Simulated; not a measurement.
Co2As, 3 atoms in the cell. The structure is hexagonal, space group P-6m2 (No. 187). Conventional cell: a = 3.916 Å, b = 3.916 Å, c = 2.760 Å, α = 90.00°, β = 90.00°, γ = 120.00°. As (site symmetry -6m2) is surrounded by 3 Co at 2.26 Å. Co (site symmetry -6m2) is surrounded by 3 As at 2.26 Å. Co (site symmetry -6m2) is surrounded by 6 As at 2.65 Å and 8 Co at 2.65 to 2.76 Å. The cell comes from a database or a generator and needn't be the stable form of this composition.

```yaml
Program: an electronic-structure code
Task: single point
Functional: HF
Potentials_or_basis: built-in PAW
Cutoff: "420 eV (not typed: the program's choice for these potentials)"
k_mesh: 4 × 4 × 5
Occupations: fermi-dirac, width 0.05 eV
Spin: collinear spin, ferromagnetic start
Starting_moments: "[0.0, 2.0, 2.0] μB"
```

Hardware: 1 × NVIDIA H100 80GB HBM3 with 2 threads of AMD EPYC 7R13 Processor (Zen 3) (shared host).

Q: How long does it take, and how much memory?

A: It took 58 s on 1 × NVIDIA H100 80GB HBM3 with 2 threads of AMD EPYC 7R13 Processor (Zen 3), with other jobs on the host, peak memory 1.7 GiB. Counts: scf iterations 211, plane waves 705, k points 12, bands 32.
